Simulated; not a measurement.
Here is a calculation.

input.yaml

```yaml
crystal:
  lattice:
    - [3.8417188846, 0.0, 0.0]
    - [-1.9208594423, 3.3270261483, 0.0]
    - [0.0, 0.0, 6.33293273]
  atoms:
    - { symbol: Ga, position: [0.3333333333, 0.6666666667, 5.449e-05] }
    - { symbol: Ga, position: [0.6666666667, 0.3333333333, 0.50005449] }
    - { symbol: P, position: [0.3333333333, 0.6666666667, 0.37394551] }
    - { symbol: P, position: [0.6666666667, 0.3333333333, 0.87394551] }
kpoints:
  mp_grid: { grid: [8, 8, 4] }
scf:
  occupations: { method: fermi_dirac, width: 0.05 }
hamiltonian:
  xc: pbesol
  pseudopotentials: { kind: all_electron, lapw: { basis_error: 0.001 } }
output:
  forces: true
  stress: true
  eigenvalues: true
  populations: true
```

Potentials or basis: all-electron LAPW, scalar-relativistic.

Run with:

```sh
$ dft run input.yaml --threads 2 --pin off --max-ram 8192MiB --backend cpu --events-out ev --progress --plain --runs-dir out
```

Question: What does it give for the pressure?

Answer: -0.6 GPa.

Question: Predict the band gap on the k mesh.

Answer: 1.27 eV, direct.

Forces in eV/Å, atoms in the order of the input:
```
Ga   0.000  0.000 -0.002
Ga   0.000  0.000 -0.002
P    0.000  0.000  0.002
P    0.000  0.000  0.002
```

A k mesh can miss the band edges. Expect the measured gap to be larger: semilocal functionals such as PBEsol lack the derivative discontinuity.

Timing: the PBEsol single point behind this (4 atoms in its input) needed 20 s of wall time on 2 threads of AMD EPYC 7R13 (Zen 3), with a peak memory of 0.44 GiB. The host was shared with other jobs. The program was a development build.
